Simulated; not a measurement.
**LaSb: elastic constants from stress and strain**

```yaml
crystal:
  lattice:
    - [0.00000, 3.24500, 3.24500]
    - [3.24500, 0.00000, 3.24500]
    - [3.24500, 3.24500, 0.00000]
  atoms:
    - { symbol: La, position: [0.00000, 0.00000, 0.00000] }
    - { symbol: Sb, position: [0.50000, 0.50000, 0.50000] }
```

Atom numbers follow the list: La1, Sb2.

The cell is COD entry 1537613, as deposited and not checked against the literature; nothing was relaxed.

Spin–orbit coupling is left out, though it moves levels of the heavy atoms by tenths of an eV or more.

The calculation used DFT, PBE, all-electron LAPW, scalar-relativistic.

Numerical set-up: a Γ-centred 10×10×10 k mesh, Fermi–Dirac smearing of 0.05 eV, basis error target 1 meV/atom, no spin polarisation.

The unstrained cell is at 1.52 GPa. Large strains and very small stresses are left out. Each strain is applied once, with fractional coordinates held (clamped ions), and σ below is the change of stress, positive in tension. One finite strain gives stress–strain coefficients at this pressure with an error of the order of the strain times third-order constants, a few per cent for each per cent of strain. In a metal the k mesh adds noise of tens of per cent to soft shears.

(1) With z strained by +1 % at fixed volume, the run gives σzz − σxx = 1.83 GPa and εzz − εxx = 0.0150. Which stiffness follows?

(2) Scaling the volume by 0.9800 and 1.0200 gives 2.74 GPa and 0.41 GPa. Combine this with the best C11 − C12 to estimate C11 and C12.

Results:

(1) C11 − C12 = (σzz − σxx)/(εzz − εxx) = 122 GPa.

(2) B = −ΔP/Δln V = 58.3 GPa = (C11 + 2 C12)/3; with C11 − C12 = 122.2 GPa, C11 = B + (2/3)(C11 − C12) = 140 GPa and C12 = B − (C11 − C12)/3 = 18 GPa.

Run times: 4 timed runs behind this (inputs of 2 atoms) took 15 to 26 s of wall time each, on one thread of Arm Neoverse V2 (where recorded). Launch command of the longest: `dft run input.yaml --threads 1 --pin off --max-ram 2048MiB --backend cpu --events-out ev --progress --plain --runs-dir out`. Some hosts were shared with other jobs. The program was a development build.
